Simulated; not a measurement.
The system is BW2.

```
CELL_PARAMETERS angstrom
-2.78400 2.78400 2.37200
2.78400 -2.78400 2.37200
2.78400 2.78400 -2.37200
ATOMIC_POSITIONS crystal
W 0.83080 0.66920 0.50000
W 0.33080 0.83080 0.16160
W 0.16920 0.33080 0.50000
W 0.66920 0.16920 0.83840
B 0.75000 0.75000 0.00000
B 0.25000 0.25000 0.00000
```

Base run:

| Property | Result |
| --- | --- |
| Program | unnamed code |
| Functional | PBEsol |
| Potentials or basis | built-in PAW |
| Cutoff | 420 eV (not typed: the program's choice for these potentials) |
| k mesh | 5 × 5 × 5 |
| Occupations | fermi-dirac, width 0.05 eV |
| Spin | no spin polarisation |

Its results: band gap on the k mesh none (metal or under the smearing width); pressure -3.4 GPa; largest force 0.156 eV/Å.

Question: After a change of settings the same cell gave: band gap on the k mesh none (metal or under the smearing width); pressure 8.8 GPa; largest force 0.164 eV/Å. Which change was it?
A. functional from PBEsol to LDA
B. functional from PBEsol to BLYP
C. functional from PBEsol to RPBE
D. functional from PBEsol to revPBE

Answer: C.

RPBE binds less tightly than PBEsol, so the same cell stands under more pressure.

Caveats: spin-orbit coupling is left out, which moves the levels of the heavy elements; the PAW data sets come from PBE, with cores solved anew for the run's functional, which leaves a small shift of forces and pressure.

Runs at the PBE level aren't shown here.

Time and hardware: 6 timed runs behind this (inputs of 6 atoms) took 12 to 25 s of wall time each (median 16 s), on 2 threads of Arm Neoverse N1. Of these: PBEsol band structure, 12 s; RPBE band structure, 12 s; BLYP band structure, 12 s; LDA band structure, 19 s; revPBE band structure, 19 s. The times give a sense of scale, and aren't a controlled comparison. The hosts were shared, and the program was a development build.
